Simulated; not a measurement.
## NbRh: Boltzmann equation against the high-temperature formula (computed with an electronic-structure code)

Space group P4/mmm (No. 123), 2 atoms in the cell of the first input below: a = 2.864 Å, b = 2.864 Å, c = 3.870 Å, α = 90.00°, β = 90.00°, γ = 90.00°.

The structure is a measured one, not always of the ambient phase, relaxed without spin–orbit coupling to zero pressure (pressure 0.0 GPa with this functional, without spin–orbit coupling). Functional: PBE.

Input:

```yaml
crystal:
  lattice:
    - [2.8640566671, 0.0, 0.0]
    - [0.0, 2.8640566671, 0.0]
    - [0.0, 0.0, 3.8702342307]
  atoms:
    - { symbol: Nb, position: [0.0, 0.0, 0.0] }
    - { symbol: Rh, position: [0.5, 0.5, 0.5] }
basis:
  ecutwfc: 420
  ecutrho_ratio: 4
kpoints:
  mp_grid: { grid: [12, 12, 10] }
hamiltonian:
  xc: pbe
scf:
  occupations: { method: methfessel_paxton, width: 0.2 }
output: {}
phonons:
  supercell: [2, 2, 2]
  qpath:
    path:
      - [[0.0, 0.0, 0.0], [0.0, 0.5, 0.0], [0.5, 0.5, 0.0], [0.0, 0.0, 0.0], [0.0, 0.0, 0.5], [0.0, 0.5, 0.5], [0.5, 0.5, 0.5], [0.0, 0.0, 0.5]]
      - [[0.0, 0.5, 0.0], [0.0, 0.5, 0.5]]
      - [[0.5, 0.5, 0.0], [0.5, 0.5, 0.5]]
    npoints: 6
  electrical_resistivity: { mesh: [24, 24, 20], temperatures: [50, 100, 200, 300, 500] }
  superconductivity: { mesh: [24, 24, 20], eliashberg_equations: false }
```

```bash
dft run input.yaml --threads 8 --pin off --max-ram 15360MiB --backend cpu --events-out ev --progress --plain --runs-dir out
```

Time: 2.9 min on 8 threads of Arm Neoverse V1, with other jobs on the host, peak memory 3.2 GiB.

λ_tr,xx from the finest mesh down: 0.573, 0.589, 0.682. The next coarser mesh moves the resistivity at 300 K by 6 % along the axis that moves most.

The run gives λ_tr,xx = 0.573 and a Drude plasma energy ħω_p,xx = 7.40 eV.

Q: Estimate the resistivity along x at 300 K from the high-temperature formula.

A: ħ/τ = 2π λ_tr k_B T = 0.0931 eV and ρ = 1/(ε0 ω_p² τ) = 12.64 μΩ cm. The Boltzmann solution gives 11.22 μΩ cm, so the estimate is 13 % high.

| T (K) | ρ_xx (μΩ cm) | ρ_zz (μΩ cm) | formula, xx | R_H, field along x (10⁻¹¹ m³/C) | R_H, field along z (10⁻¹¹ m³/C) |
| --- | --- | --- | --- | --- | --- |
| 50 | 0.46 | 0.43 | 2.11 | 19.7 | 15.7 |
| 100 | 2.53 | 2.34 | 4.21 | 19.8 | 16.2 |
| 200 | 7.03 | 6.38 | 8.43 | 19.8 | 16.8 |
| 300 | 11.22 | 10.15 | 12.64 | 19.8 | 17.1 |
| 500 | 19.32 | 17.48 | 21.07 | 19.9 | 17.4 |

R_H depends on the direction of the field. At 300 K the next coarser mesh moves R_H by under 1 %.

At 50 K the solution is 0.22 times the linear formula, and at 500 K 0.92 times. The formula is meant for temperatures above the phonon energies and for bands that vary little within k_B T.

Caveats: not converged in the fine mesh; small supercell, couplings not converged in it.

The linear formula fails at low temperature because it gives every phonon its classical population. On cooling, the higher-energy modes freeze out, and those that remain scatter mostly through small angles, which degrades the current little, so the Boltzmann resistivity falls much faster than linearly. Freezing-out probably isn't the whole story: the absolute gap between the two xx results doesn't close on heating and is larger at 500 K than at 300 K. This suggests that scattering rates differ over the Fermi surface, letting the full solution shift current towards longer-lived states, or that the bands vary within the thermal window.

Resistivity is slightly lower along z at every temperature, but the difference is too modest to rank the axes firmly. The positive Hall coefficients indicate hole-like transport on balance, not a carrier density, since in a multiband metal they weight Fermi-surface curvature by velocity and lifetime. Their drift for field along z is consistent with a changing distribution of lifetimes. Chemical disorder in a real alloy would add a residual resistivity not described here.
